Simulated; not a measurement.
LaN: the effect of functional

The system is LaN.

```
La N
1.0
     4.36747    0.00000    0.00000
     0.00000    4.36747    0.00000
     0.00000    0.00000    3.67943
La N
2 2
Direct
  0.00000 0.50000 0.73851
  0.50000 0.00000 0.26149
  0.00000 0.00000 0.00000
  0.50000 0.50000 0.00000
```

The cell comes from a database or a generator and needn't be the stable form of this composition.

The cell isn't the ideal one: volume scaled by 0.94.

Alike in all runs:

| Quantity | Value |
| --- | --- |
| Program | unnamed code |
| Task | single point |
| Potentials or basis | built-in PAW |
| k mesh | 6 × 6 × 7 |
| Occupations | fermi-dirac, width 0.05 eV |
| Spin | no spin polarisation |

| functional | cutoff | gap on the mesh (eV) | pressure (GPa) | largest force (eV/Å) |
| --- | --- | --- | --- | --- |
| r2SCAN | 500 eV (not typed: the program's choice for these potentials) | 2.01 | 6.9 | 0.82 |
| LDA | 420 eV (not typed: the program's choice for these potentials) | ? | ? | ? |
| PBEsol | 420 eV (not typed: the program's choice for these potentials) | 1.61 | 3.0 | 0.63 |

Q: What does the run with functional LDA give?

A: gap on the mesh 1.62 eV; pressure 0.3 GPa; largest force 0.53 eV/Å.

Caveats: odd divisions of the mesh miss points on the zone boundary, where band edges often lie, so the gap on the mesh can be too wide; spin-orbit coupling is left out, which moves the levels of the heavy elements; the PAW data sets come from PBE, with cores solved anew for the run's functional, which leaves a small shift of forces and pressure; the magnetic or orbital state may not be the lowest (some runs).

A k mesh can miss the band edges.

Runs at the PBE level aren't shown here.

Wall time of the runs with 4 atoms in the input: PBEsol single point, 4.5 s; LDA single point, 5.2 s; r2SCAN single point, 11 s. They ran on one thread of Intel Xeon at 2.3 GHz. Launch command: `dft run input.yaml --threads 1 --pin off --max-ram 3584MiB --backend cpu --events-out ev --progress --plain --runs-dir out`. The times give a sense of scale, and aren't a controlled comparison. The hosts were shared, so the times are rough. The program was a development build.
